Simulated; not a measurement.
# TiAs (P6_3/mmc): a series of runs

One crystal, TiAs, is run at these levels: PBEsol; tasks: band structure.

Everything below comes from runs of the program. Logs are shortened: lines on timing, memory, paths and dates and some standing lists are left out, and cuts for length are marked.

**1. The structure**

Symmetry: P6_3/mmc, No. 194, hexagonal system. The conventional cell has a = 3.680 Å, b = 3.680 Å, c = 6.024 Å, α = 90.00°, β = 90.00°, γ = 120.00°. As (site symmetry -6m2) is surrounded by 6 Ti at 2.60 Å. Ti (site symmetry -3m) has 6 As at 2.60 Å as nearest neighbours.

The cell is a database's computed one.

**2. Band structure, PBEsol**

input.yaml

```yaml
crystal:
  lattice:
    - [3.6801875022, 0.0, 0.0]
    - [-1.8400937511, 3.1871358676, 0.0]
    - [0.0, 0.0, 6.02366704]
  atoms:
    - { symbol: As, position: [0.3333333333, 0.6666666667, 0.25] }
    - { symbol: As, position: [0.6666666667, 0.3333333333, 0.75] }
    - { symbol: Ti, position: [0.0, 0.0, 0.0] }
    - { symbol: Ti, position: [0.0, 0.0, 0.5] }
kpoints:
  mp_grid: { grid: [8, 8, 5] }
  band_path:
    path:
      - [0.0, 0.0, 0.0]
      - [0.5, 0.0, 0.0]
      - [0.3333333333, 0.3333333333, 0.0]
      - [0.0, 0.0, 0.0]
      - [0.0, 0.0, 0.5]
      - [0.5, 0.0, 0.5]
      - [0.3333333333, 0.3333333333, 0.5]
      - [0.0, 0.0, 0.5]
    npoints: 12
scf:
  occupations: { method: fermi_dirac, width: 0.05 }
hamiltonian:
  xc: pbesol
  pseudopotentials: { kind: all_electron, lapw: { basis_error: 0.002 } }
output:
  forces: true
  stress: true
  eigenvalues: true
```

Potentials or basis: all-electron LAPW, scalar-relativistic.

On the command line:

```console
$ dft run input.yaml --threads 2 --pin off --max-ram 8192MiB --backend cpu --events-out ev --progress --plain --runs-dir out
```

Standard output:

```text
Warning: RAYON_NUM_THREADS=2 ignored (pool sized by the plan → 2); use --threads N
LAPW: plane waves up to 8.001 Å⁻¹, error target 2.0e-3 eV per atom; small_component_spin mean_spin; Ti in spheres of 1.309 Å, 12 of its electrons in bands, Dirac shells []; As in spheres of 1.295 Å, 23 of its electrons in bands, Dirac shells [] (how accurate: hamiltonian.pseudopotentials.lapw.basis_error, Limitations)
Engine: dft, x86_64-unknown-linux-gnu
Pseudopotentials: kind: all_electron
Pseudopotential: As, LAPW, valence charge 23, lapw/all_electron/scalar/gaussian/As, Koelling and Harmon's equation, gaussian nucleus
Pseudopotential: Ti, LAPW, valence charge 12, lapw/all_electron/scalar/gaussian/Ti, Koelling and Harmon's equation, gaussian nucleus
Functional definition: PBEsol
  exchange = pbesol_x
  correlation = pbesol_c
Crystal: 4 atoms, lattice volume = 70.653 Å³
Basis set: ecut = 243.91336766851052 eV, 603 PW (Γ), exchange–correlation at level 2
Bands: 42, of which v1, the nominal top of the filled ones, is band 35 counted from 1 (34 counted from 0)
Symmetry: 24 space group operations
Space group: P63/mmc (ITA 194), of the structure as read, at distance tolerance 4.1e-5 Å
k-points: 30 of 320
Non-local potential: As, projectors of the file, none
Non-local potential: Ti, projectors of the file, none
Initial density: superposition of atomic densities (chi_scale 0.1, normalization cell, long waves kept (reshape's long-wave potential 0.00 eV rms))
Initial wavefunctions: plane waves of lowest kinetic energy (no species holds an atomic orbital)
Functional: x = pbesol(κ = 0.804, μ = 0.12345679012345678), c = pbesol(β = 0.046)
iter 1 solved again at ethr=1.27e-3 eV; its pass at ethr=1.00e-1 eV (dr2=8.91e-1 eV) is discarded
SCF iter   1: F=—  HF=-169381.122729 eV  |F-HF|=—  |Δ(HF+E_count)|=         —  Δρ=3.11e-2  dr2=8.96e-1  ethr=1.27e-3  ⟨swp⟩=2.0  Hψ=8210  notcnv=0
preconditioner: auto → Kerker (q_TF=auto, 2.724 Å⁻¹)  [metal: Δε(μ)=0.015 eV  Ē_g=6.655 eV  σ=0.050 eV  W_gap=0.07  n_scr=22 (ndim 8)  ℏωp=18.7 eV  f_vac=0.000  D(μ)=4.24/eV (n_scr^D=36)]
SCF iter   2: F=—  HF=-169380.811008 eV  |F-HF|=—  |Δ(HF+E_count)|=   3.12e-1  Δρ=1.73e-2  dr2=3.51e-1  ethr=1.27e-3  ⟨swp⟩=3.0  Hψ=4056  notcnv=0
SCF iter   3: F=—  HF=-169380.711641 eV  |F-HF|=—  |Δ(HF+E_count)|=   9.94e-2  Δρ=1.46e-2  dr2=2.20e-1  ethr=5.01e-4  ⟨swp⟩=2.4  Hψ=3956  notcnv=0
SCF iter   4: F=—  HF=-169380.664284 eV  |F-HF|=—  |Δ(HF+E_count)|=   4.74e-2  Δρ=5.38e-3  dr2=3.52e-2  ethr=3.15e-4  ⟨swp⟩=2.0  Hψ=3877  notcnv=0
SCF iter   5: F=—  HF=-169380.651493 eV  |F-HF|=—  |Δ(HF+E_count)|=         —  Δρ=2.12e-3  dr2=5.51e-3  ethr=5.02e-5  ⟨swp⟩=2.0  Hψ=3766  notcnv=0
the basis was enlarged: its passes take 113.5 KiB over the memory plan, 2 of 2 planned eigensolver slots
iter 6 solved again at ethr=5.63e-7 eV; its pass at ethr=7.87e-6 eV (dr2=3.94e-4 eV) is discarded
SCF iter   6: F=—  HF=-169380.650154 eV  |F-HF|=—  |Δ(HF+E_count)|=   1.34e-3  Δρ=7.51e-4  dr2=3.94e-4  ethr=5.63e-7  ⟨swp⟩=2.0  Hψ=6368  notcnv=0
SCF iter   7: F=—  HF=-169380.650260 eV  |F-HF|=—  |Δ(HF+E_count)|=   1.06e-4  Δρ=2.34e-4  dr2=4.35e-5  ethr=5.63e-7  ⟨swp⟩=2.0  Hψ=3745  notcnv=0
SCF iter   8: F=—  HF=-169380.650271 eV  |F-HF|=—  |Δ(HF+E_count)|=   1.09e-5  Δρ=4.36e-5  dr2=1.95e-6  ethr=6.21e-8  ⟨swp⟩=2.5  Hψ=3766  notcnv=0
SCF iter   9: F=—  HF=-169380.650270 eV  |F-HF|=—  |Δ(HF+E_count)|=   3.20e-7  Δρ=1.77e-5  dr2=3.12e-7  ethr=2.78e-9  ⟨swp⟩=2.1  Hψ=3748  notcnv=0
SCF iter  10: F=—  HF=-169380.650270 eV  |F-HF|=—  |Δ(HF+E_count)|=   1.96e-8  Δρ=9.49e-6  dr2=1.11e-7  ethr=4.46e-10  ⟨swp⟩=2.0  Hψ=3745  notcnv=0
SCF iter  11: F=-169380.650270 eV  HF=-169380.650270 eV  |F-HF|=2.46e-8  |Δ(HF+E_count)|=   3.94e-8  Δρ=2.54e-6  dr2=6.15e-9  ethr=1.59e-10  ⟨swp⟩=2.9  Hψ=3816  notcnv=0
SCF 1 converged in 11 iterations: F = -169380.650270 eV  dr2 = 6.15e-9
NSCF: frozen V_eff on 85 k-points
SCF converged after 11 iterations
Free energy (F): -169380.650270 eV
Harris-Foulkes:  -169380.650270 eV  (|F-HF|=2.46e-8)
Internal energy: -169380.614869 eV  (E = F + TS)
E sigma→0 (E₀):  -169380.632569 eV
Entropy (-TS):   -0.035402 eV (-8.850 meV/atom)
Fermi energy:    13.791835 eV
--- Per-component energies (eV) ---
  E_band       = -2731.032457
  E_kinetic    = 172548.467612
  E_xc         = -6722.832240
  E_electrostatic = -335206.250241  (all electrons and nuclei)
  E_smearing   = -0.035402  (= −TS)
  E_closure    = 0.000000  (closes the sum)
  E_atoms      = -169352.159286  (free atoms, spherical and without spin; not in F)
  Σ components = -169380.650270   (vs F -169380.650270, Δ=0.00e0)
  Basis errors (estimates in eV, not in F): energy 5.5e-4 per atom: plane waves 4.8e-4 (2.7e-4 summed), levels above the bands 3.5e-29, relativity 8.7e-9, radial functions 7.1e-5, core shells 4.6e-7; eigenvalues (radial functions only) 2.1e-6; not estimated: angular momenta, meshes, grids; target (lapw.basis_error) 2.0e-3; muffin-tin radii Ti 1.309 Å, As 1.295 Å
--- Forces (eV/Å), atoms counted from 1 ---
  atom   1  As     0.00000000     0.00000000     0.00000000
  atom   2  As     0.00000000    -0.00000000     0.00000000
  atom   3  Ti     0.00000000    -0.00000000     0.00000000
  atom   4  Ti     0.00000000    -0.00000000     0.00000000
  max |Σ_I F_I| component: 1.16e-18 eV/Å
--- Stress (GPa, compression-positive) ---
       -4.082760       0.000000       0.000000
        0.000000      -4.082760       0.000000
        0.000000       0.000000      -2.389880
  P = ⅓ Tr σ = -3.5185 GPa (-35.185 kbar)
--- Band table (eV; the first three rows and the last of 30) ---
  k-point 0: bands = ["-170.7392", "-170.7392", "-114.3100", "-114.3100", "-114.2963", "-114.2963", "-114.2963", "-114.2963", "-43.3039", "-43.2753", "-21.5810", "-21.5810", "-21.5737", "-21.5737", "-21.5637", "-21.5637", "-21.5612", "-21.5601", "-21.5530", "-21.5530", "-19.7121", "-19.7121", "-19.6998", "-19.6814", "-19.6814", "-19.4184", "0.9826", "3.0862", "7.8053", "10.9186", "10.9186", "12.4274", "13.5721", "13.5721", "13.7317", "13.7317", "14.5786", "14.6195", "14.6195", "15.3034", "15.3034", "16.8916"]
  k-point 1: bands = ["-170.7392", "-170.7392", "-114.3100", "-114.3100", "-114.2963", "-114.2963", "-114.2963", "-114.2963", "-43.3012", "-43.2781", "-21.5808", "-21.5808", "-21.5755", "-21.5755", "-21.5616", "-21.5616", "-21.5611", "-21.5602", "-21.5535", "-21.5535", "-19.7092", "-19.7092", "-19.6843", "-19.6843", "-19.6735", "-19.4458", "1.1240", "2.7736", "8.3294", "11.0622", "11.0622", "12.1584", "13.0415", "13.0415", "13.6784", "13.6784", "14.2986", "14.7307", "14.7307", "15.8352", "15.8352", "16.2379"]
  k-point 2: bands = ["-170.7392", "-170.7392", "-114.3100", "-114.3100", "-114.2963", "-114.2963", "-114.2963", "-114.2963", "-43.2941", "-43.2852", "-21.5800", "-21.5800", "-21.5782", "-21.5782", "-21.5607", "-21.5604", "-21.5581", "-21.5581", "-21.5552", "-21.5552", "-19.7015", "-19.7015", "-19.6920", "-19.6920", "-19.6040", "-19.5170", "1.5297", "2.1340", "9.5750", "11.0507", "11.4858", "11.4858", "12.1656", "12.1656", "13.9754", "13.9754", "14.3863", "14.3863", "14.4661", "15.2475", "16.9899", "16.9899"]
  k-point 29: bands = ["-170.7392", "-170.7392", "-114.3100", "-114.3100", "-114.2963", "-114.2963", "-114.2963", "-114.2963", "-43.2892", "-43.2806", "-21.5849", "-21.5836", "-21.5788", "-21.5776", "-21.5571", "-21.5570", "-21.5556", "-21.5528", "-21.5514", "-21.5510", "-19.7616", "-19.7485", "-19.7385", "-19.7251", "-19.5783", "-19.4946", "3.1412", "3.1463", "8.8520", "9.0385", "9.9601", "10.5046", "11.0997", "11.1116", "13.9110", "14.0311", "14.6704", "15.0422", "15.2207", "15.4663", "15.6805", "16.0963"]
```

Wall time 43 s (2 threads of Intel Xeon at 2.50GHz (Skylake/Cascade Lake), shared host); peak memory 0.43 GiB.

What came out:

- Free energy: -169380.6503 eV
- Pressure: -3.5 GPa
- Band gap along the path: none (metal or under the smearing width)

Stress tensor (GPa, compression positive):
```
-4.08  0.00  0.00
 0.00 -4.08  0.00
 0.00  0.00 -2.39
```

Levels at the corners of the path, in eV from the Fermi level:
```
point  band 31  band 32  band 33  band 34  band 35  band 36  band 37  band 38  band 39  band 40
    Γ    -2.87    -1.36    -0.22    -0.22    -0.06    -0.06     0.79     0.83     0.83     1.51
    M    -3.51    -3.04    -2.91    -1.54    -1.43     0.57     1.04     1.07     1.31     1.55
    K    -4.41    -3.12    -3.12    -2.30     0.28     0.89     0.89     1.00     1.00     1.63
    Γ    -2.87    -1.36    -0.22    -0.22    -0.06    -0.06     0.79     0.83     0.83     1.51
    A    -2.00    -2.00    -2.00    -2.00     0.38     0.38     0.38     0.38     1.02     1.02
    L    -2.57    -2.57    -2.32    -2.32    -0.32    -0.32     1.22     1.22     1.56     1.56
    H    -3.84    -3.84    -2.67    -2.67     0.23     0.23     0.95     0.95     1.81     1.81
    A    -2.00    -2.00    -2.00    -2.00     0.38     0.38     0.38     0.38     1.02     1.02
```

**3. Band structure, PBEsol**

input.yaml: that of step 2 with these lines changed.

```diff
@@ -27,3 +27,6 @@
   xc: pbesol
-  pseudopotentials: { kind: all_electron, lapw: { basis_error: 0.002 } }
+  pseudopotentials:
+    kind: all_electron
+    lapw: { basis_error: 0.002 }
+    relativity: none
 output:
```

Potentials or basis: all-electron LAPW, non-relativistic.

On the command line:

```console
$ dft run input.yaml --threads 2 --pin off --max-ram 8192MiB --backend cpu --events-out ev --progress --plain --runs-dir out
```

It took 42 s on 2 threads of Intel Xeon at 2.50GHz (Skylake/Cascade Lake), shared host; peak memory 0.43 GiB.

The run converged. Its results:

```
Free energy             : -167762.0897 eV
Pressure                : -2.7 GPa
Band gap along the path : none (metal or under the smearing width)
```

Stress tensor (GPa, compression positive):
```
-3.30  0.00  0.00
 0.00 -3.30  0.00
 0.00  0.00 -1.36
```

Levels at the corners of the path, in eV from the Fermi level:
```
point  band 33  band 34  band 35  band 36  band 37  band 38
    Γ    -0.22    -0.22    -0.07    -0.07     0.83     0.87
    M    -2.90    -1.53    -1.39     0.57     1.03     1.07
    K    -3.10    -2.25     0.29     0.90     0.90     0.99
    Γ    -0.22    -0.22    -0.07    -0.07     0.83     0.87
    A    -1.98    -1.98     0.38     0.38     0.38     0.38
    L    -2.30    -2.30    -0.32    -0.32     1.22     1.22
    H    -2.66    -2.66     0.23     0.23     0.96     0.96
    A    -1.98    -1.98     0.38     0.38     0.38     0.38
```

Caveat: relativity is left out, which matters for the heavier elements.

**4. Band structure, PBEsol**

input.yaml: that of step 3 with these lines changed.

```diff
@@ -27,6 +27,3 @@
   xc: pbesol
-  pseudopotentials:
-    kind: all_electron
-    lapw: { basis_error: 0.002 }
-    relativity: none
+  pseudopotentials: { kind: all_electron, datasets: crystal }
 output:
@@ -35 +32,3 @@
   eigenvalues: true
+  elf: true
+  volumetric_format: npy
```

Potentials or basis: all-electron PAW datasets made for the crystal.

On the command line:

```console
$ dft run input.yaml --threads 2 --pin off --max-ram 8192MiB --backend cpu --events-out ev --progress --plain --runs-dir out
```

It took 53 s on 2 threads of Intel Xeon at 2.50GHz (Skylake/Cascade Lake), shared host; peak memory 0.74 GiB.

It converged, with:

* Free energy: -169380.6519 eV
* Pressure: -3.5 GPa
* Band gap along the path: none (metal or under the smearing width)

Stress tensor (GPa, compression positive):
```
-4.09  0.00  0.00
 0.00 -4.09  0.00
 0.00  0.00 -2.39
```

Levels at the corners of the path, in eV from the Fermi level:
```tsv
point	band 24	band 25	band 26	band 27	band 28	band 29	band 30	band 31
Γ	-1.36	-0.22	-0.22	-0.06	-0.06	0.79	0.83	0.83
M	-3.04	-2.91	-1.54	-1.43	0.57	1.04	1.07	1.31
K	-3.12	-3.12	-2.30	0.28	0.89	0.89	1.00	1.00
Γ	-1.36	-0.22	-0.22	-0.06	-0.06	0.79	0.83	0.83
A	-2.00	-2.00	-2.00	0.38	0.38	0.38	0.38	1.02
L	-2.57	-2.32	-2.32	-0.32	-0.32	1.22	1.22	1.56
H	-3.84	-2.67	-2.67	0.23	0.23	0.95	0.95	1.81
A	-2.00	-2.00	-2.00	0.38	0.38	0.38	0.38	1.02
```

**5. Band structure, PBEsol**

input.yaml: that of step 4 with these lines changed.

```diff
@@ -27,3 +27,6 @@
   xc: pbesol
-  pseudopotentials: { kind: all_electron, datasets: crystal }
+  pseudopotentials:
+    kind: all_electron
+    lapw: { basis_error: 0.002 }
+    dirac_shells: { As: ["3p"], Ti: ["2p"] }
 output:
@@ -32,3 +35 @@
   eigenvalues: true
-  elf: true
-  volumetric_format: npy
```

Potentials or basis: all-electron LAPW, inner shells corrected to Dirac's equation.

On the command line:

```console
$ dft run input.yaml --threads 2 --pin off --max-ram 8192MiB --backend cpu --events-out ev --progress --plain --runs-dir out
```

It took 40 s on 2 threads of Intel Xeon at 2.50GHz (Skylake/Cascade Lake), shared host; peak memory 0.44 GiB.

The run converged. Its results:

```yaml
Free_energy: -169387.6251 eV
Pressure: -3.5 GPa
Band_gap_along_the_path: none (metal or under the smearing width)
```

Stress tensor (GPa, compression positive):
```
-4.08  0.00  0.00
 0.00 -4.08  0.00
 0.00  0.00 -2.39
```

Levels at the corners of the path, in eV from the Fermi level:
```csv
point,band 33,band 34,band 35,band 36,band 37,band 38
Γ,-0.22,-0.22,-0.06,-0.06,0.79,0.83
M,-2.91,-1.54,-1.43,0.57,1.04,1.07
K,-3.12,-2.30,0.28,0.89,0.89,1.00
Γ,-0.22,-0.22,-0.06,-0.06,0.79,0.83
A,-2.00,-2.00,0.38,0.38,0.38,0.38
L,-2.32,-2.32,-0.32,-0.32,1.22,1.22
H,-2.67,-2.67,0.23,0.23,0.95,0.95
A,-2.00,-2.00,0.38,0.38,0.38,0.38
```

**6. Overview**

```tsv
potentials or basis	cutoff (eV)	basis error allowed	pressure (GPa)
all-electron LAPW, scalar-relativistic	244	0.002 eV/atom	-3.5
all-electron LAPW, non-relativistic	244	0.002 eV/atom	-2.7
all-electron PAW datasets made for the crystal	320	-	-3.5
all-electron LAPW, inner shells corrected to Dirac's equation	244	0.002 eV/atom	-3.5
```

Alike in all rows: task band structure; level PBEsol; no spin polarisation; cell as given; k mesh 8 × 8 × 5; smearing fermi-dirac 0.05 eV.

Caveats: relativity is left out, which matters for the heavier elements (some runs).

Compare energies only between runs with the same functional and basis.
